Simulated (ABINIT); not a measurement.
A run of ABINIT 10.8.3 (patched build) is set up as follows.

The input run.abi:

```
# Datasets: ground state, then fixed potential
ndtset 2

# Pseudopotentials
pp_dirpath "./"
pseudos "As.LDA_PW-JTH.xml, Al.LDA_PW-JTH.xml"

# Structure
acell 7.5641769609 7.5641769609 7.5641769609
rprim
     0.0000000000     0.7071067812     0.7071067812
     0.7071067812     0.0000000000     0.7071067812
     0.7071067812     0.7071067812     0.0000000000
ntypat 2
znucl 33 13
natom 2
typat 1 2
xcart
     4.2456000000     4.2456000000     4.2456000000
     0.0000000000     0.0000000000     0.0000000000 Angstrom

# Plane-wave basis
ecut 20.0
pawecutdg 40.0

# Exchange and correlation
ixc 1

# Bands and occupations
occopt 3
tsmear 0.00183747

# Spin
nspinor 2
nspden 1
pawspnorb 1

# SCF cycle
nstep 100

# Output
iomode 3
prtwf 0
prteig 0
prtebands 0
enunit 1
prtden1 1

# Dataset 1
kptopt1 4
ngkpt1 8 8 8
nshiftk1 1
shiftk1 0.0 0.0 0.0
nband1 26
tolvrs1 1.0e-9

# Dataset 2: bands along G-X-W-K-G-L-U-W-L-K
iscf2 -2
getden2 1
nband2 34
nbdbuf2 2
tolwfr2 1.0e-12
kptopt2 -9
ndivsm2 5
prteig2 1
kptbounds2
     0.0000000000     0.0000000000     0.0000000000
     0.5000000000     0.0000000000     0.5000000000
     0.5000000000     0.2500000000     0.7500000000
     0.3750000000     0.3750000000     0.7500000000
     0.0000000000     0.0000000000     0.0000000000
     0.5000000000     0.5000000000     0.5000000000
     0.6250000000     0.2500000000     0.6250000000
     0.5000000000     0.2500000000     0.7500000000
     0.5000000000     0.5000000000     0.5000000000
     0.3750000000     0.3750000000     0.7500000000
```

Potentials or basis: JTH PAW LDA v2.0.

Launch:

```console
$ abinit run.abi > log 2>&1
```

Problem. Estimate the band gap along the path.

Solution. 1.25 eV, indirect (least direct gap 1.74 eV).

Problem. What does it give for the band gap on the k mesh?

Solution. 1.25 eV, indirect (least direct gap 1.74 eV).

Levels at the corners of the path, in eV from the valence-band top:
| point | band 16 | band 17 | band 18 | band 19 | band 20 | band 21 |
| --- | --- | --- | --- | --- | --- | --- |
| Γ | 0.00 | 0.00 | 0.00 | 1.74 | 1.74 | 4.13 |
| X | -2.34 | -2.21 | -2.21 | 1.25 | 1.25 | 2.11 |
| W | -3.24 | -2.93 | -2.93 | 4.15 | 4.15 | 5.41 |
| K | -3.49 | -1.90 | -1.90 | 2.05 | 2.05 | 4.77 |
| Γ | 0.00 | 0.00 | 0.00 | 1.74 | 1.74 | 4.13 |
| L | -1.02 | -0.84 | -0.84 | 1.91 | 1.91 | 4.54 |
| U | -3.49 | -1.90 | -1.90 | 2.05 | 2.05 | 4.77 |
| W | -3.24 | -2.93 | -2.93 | 4.15 | 4.15 | 5.41 |
| L | -1.02 | -0.84 | -0.84 | 1.91 | 1.91 | 4.54 |
| K | -3.49 | -1.90 | -1.90 | 2.05 | 2.05 | 4.77 |

Cost: the LDA-Teter band structure with spin-orbit coupling behind this (2 atoms in its input) took 8.5 min of wall time on one thread of Intel Xeon Platinum 8259CL (Skylake/Cascade Lake). The host was shared with other jobs, which can slow a run.
